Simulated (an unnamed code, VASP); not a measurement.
# One calculation of ZrB2, two programs

```
Zr B
1.0
     3.17308    0.00000    0.00000
    -1.58654    2.74797    0.00000
     0.00000    0.00000    3.54035
Zr B
1 2
Cartesian
  0.0000 0.0000 0.0000
  0.0000 1.8320 1.7702
  1.5865 0.9160 1.7702
```

Alike in both runs: task relaxation of cell and atoms; functional PBE; k mesh 15 × 15 × 12; occupations gaussian, width 0.1 eV; no spin polarisation.

```csv
,VASP,unnamed code
version,VASP 6.6.1,unnamed code
potentials or method,"VASP PAW PBE potentials, release 64 (Zr_sv, B)","scalar-relativistic, plane waves, PAW"
plane-wave cutoff (eV),600,420
valence electrons in the cell,18,18
```

```tsv
	VASP	unnamed code	unnamed code less VASP
gap on the k mesh at the Fermi level, each at its own relaxed structure (eV)	none	none	-
relaxed volume (Å³/atom)	10.29	10.28	-0.004
relaxed cell length with the largest relative difference (Å)	3.543	3.542	-0.0011
```

A gap of «none» marks a metal or a gap that the smearing closes.
